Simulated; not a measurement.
# Does relaxation matter for the field gradients of CaF2 with La replacing Ca?

Start: a supercell of CaF2 (fluorite type, Fm-3m) built from a refined structure from the COD, with all atoms left at the host's positions.

```cif
data_Ca7LaF16
_symmetry_space_group_name_H-M 'Fm-3m'
_symmetry_Int_Tables_number 225
_cell_length_a 10.9240
_cell_length_b 10.9240
_cell_length_c 10.9240
_cell_angle_alpha 90.000
_cell_angle_beta 90.000
_cell_angle_gamma 90.000
loop_
_atom_site_label
_atom_site_type_symbol
_atom_site_symmetry_multiplicity
_atom_site_Wyckoff_symbol
_atom_site_fract_x
_atom_site_fract_y
_atom_site_fract_z
La La 4 a 0.0000 0.0000 0.0000
Ca2 Ca 24 d 0.2500 0.2500 0.0000
Ca8 Ca 4 b 0.5000 0.5000 0.5000
F9 F 32 f 0.1250 0.1250 0.1250
F12 F 32 f 0.6250 0.3750 0.3750
```

One atom of each set is listed; the run and its k-mesh use a cell of 24 atoms with edges of 7.72, 7.72, 7.72 Å.

All values are calculated (DFT, PBE, plane waves and PAW, scalar-relativistic, 420 eV cutoff, Γ-centred 3×3×3 k-points, Fermi–Dirac smearing 0.01 eV, cell charge +1), not measured.

The largest force at the start is 0.27 eV/Å. Relaxing the ions at fixed cell moves them by 0.018 Å at most (atom 24, F) and 0.014 Å rms.

```
site  moved (Å)              first shell before               first shell after  V_zz before (10²¹ V/m²)  η before
  La      0.000                   8 F at 2.37 Å                   8 F at 2.38 Å                     0.00         –
 Ca2      0.000                   8 F at 2.37 Å                   8 F at 2.36 Å                     0.84      0.68
  F9      0.018  1 La at 2.37 Å, 3 Ca at 2.37 Å  3 Ca at 2.36 Å, 1 La at 2.38 Å                   -0.058      0.00
 F12      0.016                  4 Ca at 2.37 Å             4 Ca at 2.36–2.38 Å                    -0.20      0.00
```

Question: How do the gradients change?

Answer: 

```json
{"site": "La", "V_zz after": "0.00", "η after": "–", "change of V_zz": "0.00"}
{"site": "Ca2", "V_zz after": "0.94", "η after": "0.27", "change of V_zz": "+0.10"}
{"site": "F9", "V_zz after": "0.022", "η after": "0.00", "change of V_zz": "+0.08"}
{"site": "F12", "V_zz after": "-0.21", "η after": "0.00", "change of V_zz": "-0.01"}
```

The largest change of V_zz is on Ca2, from 0.84 to 0.94. In per cent, |V_zz| changes by +12 on Ca (all sites that start above 0.5). Where |V_zz| stays above 0.1, η moves most on Ca2, from 0.68 to 0.27. V_zz changes sign on F9 (same axis). Other sites without a gradient aren't listed.

The defect repeats with the cell of 24 atoms, so it feels its images: sites between two images don't show the values beside a lone defect, and zeros or small values of η there can come from the images' arrangement. A uniform background compensates the cell's charge. Without spin–orbit coupling (the program notes it for La) the gradients can shift by some per cent, and by up to a factor of two, as the program warns. The cell keeps the host's lattice, where the PBE pressure is 7 GPa (in a charged cell this depends on the convention for the mean potential).
Before: The neighbours have not yet relaxed around the defect (largest force 0.27 eV/Å), so a real crystal will differ.
After: The relaxation keeps the site symmetry m-3m of the start, so the impurity can't leave its site; a start off the site could end lower.

Of two timed runs behind this (inputs of 24 atoms), the shorter took 26 s of wall time and the longer 58 s, on one thread of Arm Neoverse V1. Launch command: `dft run input.yaml --threads 1 --pin off --max-ram 3072MiB --backend cpu --events-out ev --progress --plain --runs-dir out`. The machines were shared, so the times are rough. The program was a development build.
